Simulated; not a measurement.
## BaTiO3 with Cr replacing Ti — gradients and hyperfine constants around a point defect

Defect: Cr replacing Ti, cell charge -1, 40 atoms; a supercell of BaTiO3 (cubic perovskite type, Pm-3m) built from a refined structure from the COD, with the ions relaxed around the defect (PBE).

Space group Pm-3m (No. 221); a = 8.0120 Å.

```csv
site,Wyckoff,site symmetry,x,y,z
Ba,8g,.3m,0.2478,0.2478,0.2478
Cr,1a,m-3m,0.0000,0.0000,0.0000
Ti10,3d,4/mm.m,0.0000,0.0000,0.5000
Ti12,3c,4/mm.m,0.0000,0.5000,0.5000
Ti16,1b,m-3m,0.5000,0.5000,0.5000
O17,6e,4m.m,0.2534,0.0000,0.0000
O18,12h,mm2..,0.2512,0.0000,0.5000
O20,6f,4m.m,0.2503,0.5000,0.5000
```

One atom of each set is listed.

Method: Kohn–Sham DFT, PBE, plane waves and PAW, scalar-relativistic, collinear spin, 420 eV cutoff, Γ-centred 3×3×3 k-points, Fermi–Dirac smearing 0.01 eV, cell charge -1. Start moments as typed (μB): 3 on each Cr, none on the rest.

V_zz is the principal component of the electric field gradient with the largest magnitude, η = (V_xx − V_yy)/V_zz and C_Q = eQV_zz/h.

Moments used: Q(53Cr) = -150.0 mb; Q(17O) = -25.58 mb; Q(137Ba) = 236.0 mb; Q(47Ti) = 302.0 mb.

A_iso = (2μ₀/3) g_e μB g_N μN ρ_s(0)/(2S h), the Fermi-contact part, from the all-electron spin density at the nucleus; none is given for heavy atoms that carry spin.

The last gradient column comes from a run on the pure host: its own cell of 5 atoms at the same lattice, PBE, 8×8×8 k-points, ions relaxed with PBE. Small differences can come from the two k-meshes.

Task: List the sites by distance from the defect with their parameters.

Result: The cell carries 3 unpaired electrons (S = 3/2).

```tsv
site	atoms alike	distance (Å)	to the next image (Å)	V_zz (10²¹ V/m²)	η	C_Q (MHz)	V_zz (η) in the pure host	m (μB)	A_iso (MHz)
Cr	1	0.00	8.01	0.00	–	0	Ti 0.00	2.26	29.3 (53Cr)
O17	6	2.03	5.98	4.69	0.00	-2.90	2.60 (0.00)	0.00	2.0 (17O)
Ba	8	3.44	6.65	-0.29	0.00	-1.67	0.00	0.00	-0.4 (137Ba)
Ti10	3	4.01	4.01	-1.79	0.00	-13.0	0.00	0.04	1.8 (47Ti)
O18	12	4.48	4.48	2.55	0.29	-1.58	2.60 (0.00)	0.00	-0.1 (17O)
Ti12	3	5.67	5.67	0.79	0.00	5.76	0.00	0.01	0.1 (47Ti)
O20	6	6.01	6.01	2.57	0.00	-1.59	2.60 (0.00)	0.00	0.0 (17O)
Ti16	1	6.94	6.94	0.00	–	0	0.00	0.00	0.0 (47Ti)
```

Against the pure host, among the host's own atoms, the gradient tensor moves most on O17 at 2.03 Å, by 2.09 along its most changed direction (V_zz from 2.60 to 4.69); on Ti16, the farthest listed (6.94 Å), it moves by 0.00.

The impurity has 6 O at 2.03 Å.

The defect repeats with the cell of 40 atoms, so it feels its images. Ti10, O18, Ti12, O20 and Ti16 lie about as near to a second image as to the first, so V_zz and η there (zeros too) aren't those beside a lone defect. The relaxation keeps the site symmetry m-3m of the start, so the impurity can't leave its site; a start off the site could end lower. This high-symmetry form of BaTiO3 is unstable when cold, to polar off-centring of Ti. The symmetry of the cell holds that distortion back, wholly or in part, and it would change the field gradients, the more the larger the distortion. A uniform background compensates the cell's charge. Without spin–orbit coupling (the program notes it for Ba) the gradients can shift by some per cent, and by up to a factor of two as the program warns. With a gap of 0.8 eV on this mesh, small gradients can still move by 0.1 × 10²¹ V/m² or more as the k-mesh gets denser. Semilocal functionals spread defect spins too far and underestimate core polarisation. Measured constants also hold orbital terms, which on transition-metal ions can be as large as the contact part and opposite in sign.

Run times: of two timed runs behind this (inputs of 5 to 40 atoms), the shorter needed 13 s of wall time and the longer 3.2 min, on 1 to 4 threads of Arm Neoverse N1 or Arm Neoverse V1. Launch command of the longer: `dft run input.yaml --threads 4 --pin off --max-ram 8192MiB --backend cpu --events-out ev --progress --plain --runs-dir out`. The machines were shared, so the times are rough. The program was a development build.
